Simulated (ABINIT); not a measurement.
Ti2Te2P: positron lifetime with PBEsol

The system is Ti2Te2P.

```
Te Ti P
1.0
     1.82518    1.05377    9.94446
    -1.82518    1.05377    9.94446
     0.00000   -2.10754    9.94446
Te Ti P
2 2 1
Cartesian
  0.0000 0.0000 23.0238
  0.0000 0.0000 6.8095
  0.0000 0.0000 11.2722
  0.0000 0.0000 18.5612
  0.0000 0.0000 0.0000
```

The cell is a database's computed one.

```yaml
Program: ABINIT 10.8.3 (patched build)
Task: positron lifetime
Functional: PBEsol
Potentials_or_basis: JTH PAW PBE v2.0
Cutoff: 408 eV
k_mesh: 6 × 6 × 6
Occupations: fermi-dirac, width 0.05 eV
Spin: no spin polarisation
Electron-positron_correlation: Arponen-Pajanne fitted by Sterne and Kaiser, LDA
Fine-grid_cutoff: 816.342 eV
Exchange_and_correlation_inside_the_PAW_spheres: full angular mesh (pawxcdev 0, this build's default; the released program takes 1)
```

```yaml
Pressure: -2.8 GPa
Largest_force: 0.181 eV/Å
Band_gap_on_the_k_mesh: none (metal or under the smearing width)
Positron_lifetime_core_in_the_independent-particle_model: 189 ps
Positron_lifetime: 165 ps
```

Forces in eV/Å, atoms in the order of the input:
```
Te   0.000  0.000 -0.023
Te   0.000  0.000  0.023
Ti   0.000  0.000 -0.181
Ti   0.000  0.000  0.181
P    0.000  0.000  0.000
```

Stress tensor (GPa, compression positive):
```
-3.04  0.00  0.00
 0.00 -3.04  0.00
 0.00  0.00 -2.29
```

Wall time 5.2 min on 1 thread of Intel(R) Xeon(R) 6975P-C (Granite Rapids), on a shared host, peak memory 0.49 GiB.

Caveat: the PAW basis is incomplete for the positron; the PAW data sets were made with another functional, which shifts forces and pressure a little. The run has no spin-orbit coupling, so splittings on Te are missing.
